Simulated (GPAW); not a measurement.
A run of GPAW 26.7.0 is set up as follows.

File run.py:

```python
from ase import Atoms
from ase.filters import FrechetCellFilter
from ase.io import write
from ase.optimize import BFGS
from ase.units import GPa
from gpaw import GPAW, PW

atoms = Atoms(['Co', 'O'],
              cell=[[-1.50800044, 1.50800044, 2.10725036],
                    [1.50800044, -1.50800044, 2.10725036],
                    [1.50800044, 1.50800044, -2.10725036]],
              scaled_positions=[[0.0, 0.0, 0.0],
                                [0.5, 0.5, 0.0]],
              pbc=True)
atoms.set_initial_magnetic_moments([2.0, 0.0])

calc = GPAW(mode=PW(800),
            xc='PBE',
            kpts={'size': (9, 9, 9), 'gamma': True},
            occupations={'name': 'fermi-dirac', 'width': 0.05},
            nbands=17,
            convergence={'density': 1e-05, 'forces': 0.0001},
            maxiter=150,
            txt='gpaw.txt')
atoms.calc = calc
opt = BFGS(FrechetCellFilter(atoms, scalar_pressure=30 * GPa), trajectory='relax.traj', logfile='-')
done = opt.run(fmax=0.02, steps=60)
calc.write('gs.gpw')
write('result.traj', atoms)
print('Converged:', done)
print('Cell:', atoms.cell.cellpar().round(4))
print('Volume:', round(atoms.get_volume(), 4))
print(atoms.get_scaled_positions().round(5))
```

Potentials or basis: GPAW PAW data sets (gpaw-data 1.2.1), pw.

The run is started by

```console
$ OMP_NUM_THREADS=1 python run.py
```

(1) Estimate the space group after relaxing (to 0.05 Å).

(2) Estimate the relaxed cell.

## Answers

(1) Fm-3m (No. 225).

(2) a = 2.858 Å, b = 2.858 Å, c = 2.858 Å, α = 120.00°, β = 120.00°, γ = 89.99°.

Caveat: each step starts from the last one's moments, so a moment once lost doesn't come back; the real-space grid changes only in steps as the cell moves; a cell with one magnetic atom can't hold antiferromagnetic order, which such compounds often take.

Timing: the PBE cell relaxation behind this (2 atoms in its input) took 4.1 min of wall time on one thread of Arm Neoverse V2. The host was shared with other jobs, which can slow a run.
